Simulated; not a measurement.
The calculation used DFT PBE, scalar-relativistic, plane waves, PAW. All cells share a 420 eV cutoff and Γ-centred k meshes spaced at most 0.3 Å⁻¹ (0.19 for metals, 2π included).

These are static lattice energies at zero pressure. Only the structures computed here compete, so a lower one can exist. For metals, differences of a few meV/atom aren't resolved. Spin–orbit coupling is left out. No run is spin-polarised.

Which of these relaxed structures of P2Ir is the lowest in energy?
A. Space group P4/nmm (No. 129), tetragonal, a = 3.898 Å, c = 6.346 Å. P on Wyckoff site a (2 atoms of the primitive cell) has 4 Ir at 2.39 Å and 4 P at 2.76 Å (next P at 3.28 Å); P on Wyckoff site c (2 atoms of the primitive cell) is coordinated by 1 Ir at 2.31 Å; around Ir lie 5 P at 2.31–2.39 Å and 4 P at 3.03 Å.
B. Space group P2_1/c (No. 14), monoclinic, a = 5.793 Å, b = 5.833 Å, c = 5.898 Å, β = 111.3°. P on Wyckoff site e (4 atoms of the primitive cell) has 1 P at 2.24 Å and 3 Ir at 2.42–2.43 Å; around P on Wyckoff site e (4 atoms of the primitive cell) lie 1 P at 2.24 Å and 3 Ir at 2.34–2.36 Å; Ir has 6 P at 2.34–2.43 Å and 1 Ir at 2.88 Å.

B. The P2_1/c (No. 14) one; the other lies 852 meV/atom higher.

Cost: 4 of the runs behind this (PBE cell relaxation) took 5.2 s to 2.5 min of wall time each, on 1 to 4 threads of various AMD EPYC and Intel Xeon processors (where recorded). Some hosts were shared with other jobs. The program was a development build.
